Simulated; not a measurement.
## Stationary points along a deformation path in SnSb

All numbers below come from DFT PBEsol, scalar-relativistic, plane waves, PAW. Cutoff 420 eV, Γ-centred 15×15×15 k-points, Gaussian smearing of 0.15 eV. No spin polarisation. Energies are free energies at this smearing, counted from the undisturbed cell; pressure is positive in compression.

Zero of the scan (as given, not relaxed at this level; it stands at -1.0 GPa, and it needn't be the usual structure):

```xyz
2
Lattice="2.1534 1.2433 3.5737 -2.1534 1.2433 3.5737 0.0000 -2.4865 3.5737" Properties=species:S:1:pos:R:3 pbc="T T T"
Sn    0.0000    0.0000    0.0000
Sb    0.0000    0.0000    5.3606
```

At fixed volume and fractional coordinates, lengths along (0.000, 0.000, 1.000) are scaled against those across it; ρ is that ratio over its starting value. V = 28.704 Å³/atom. Δσ is the stress along the axis less the mean stress across it (compression positive).

```
    ρ  ΔE (meV/atom)  Δσ (GPa) space group
0.850           28.6      2.72         R-3m
0.920            7.0      1.72         R-3m
1.000            0.0     -0.51         R-3m
1.100           25.7     -4.01         R-3m
1.200           77.2     -5.43         R-3m
```

Question: How does the stress give the slope of the energy, and where is the energy stationary?

Answer: Along the path d ln(length) is 2/3 d ln ρ on the axis and −1/3 d ln ρ across it, so dE/d ln ρ = −(2/3) V Δσ: the energy falls with ρ where Δσ is positive. Δσ vanishes or changes sign between ρ = 0.920 and 1.000, a minimum (near 0.98 by linear interpolation). Pairs of stationary points between two samples would go unseen, and could change a minimum read from distant neighbours into a maximum.

Question: Integrate that slope from ρ = 1 to 0.850 by the trapezoid rule.

Answer: With V/N in Å³ and 1 eV/Å³ = 160.2 GPa the slopes at ρ = 1.000, 0.920, 0.850 are 61, -206, -325 meV/atom per unit of ln ρ. The steps add 6.0 + 21.0 = 27.0 meV/atom, against 28.6 from the energies; the trapezoid rule misses the curvature of the slope within each step.

In a metal these slopes depend on the k mesh and the smearing.

Cost: 5 of the runs behind this (PBEsol single point; inputs of 2 atoms) needed 20 to 25 s of wall time each (median 21 s), on one thread (processor not recorded). The program was a development build.
